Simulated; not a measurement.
The system is NbAl3.

```xyz
4
Lattice="-1.9170 1.9170 4.2925 1.9170 -1.9170 4.2925 1.9170 1.9170 -4.2925" Properties=species:S:1:pos:R:3 pbc="T T T"
Nb    0.0000    0.0000    0.0000
Al    1.9170    0.0000    2.1462
Al    0.0000    1.9170    2.1462
Al    0.0000    0.0000    4.2925
```

The cell comes from a database or a generator and needn't be the stable form of this composition.

Program: an electronic-structure code. Alike in all runs: potentials or basis built-in PAW; no spin polarisation; cell as given; k mesh 5 × 5 × 5; smearing fermi-dirac 0.05 eV; the mesh is coarse, so values aren't converged. Hardware: 1 × NVIDIA H100 80GB HBM3 with 2 threads of AMD EPYC 7R13 Processor (Zen 3), with other jobs on the host.

Question: Order these runs on this cell by their wall time, lowest first.
A. task single point; level r2SCANh; cutoff (eV) 500
B. task band structure; level HSE03; cutoff (eV) 420; points for each segment of the path 4
C. task single point; level PBEsol0; cutoff (eV) 420

Answer: C (15 s), A (30 s), B (79 s).

Caveats: all runs use coarse meshes.
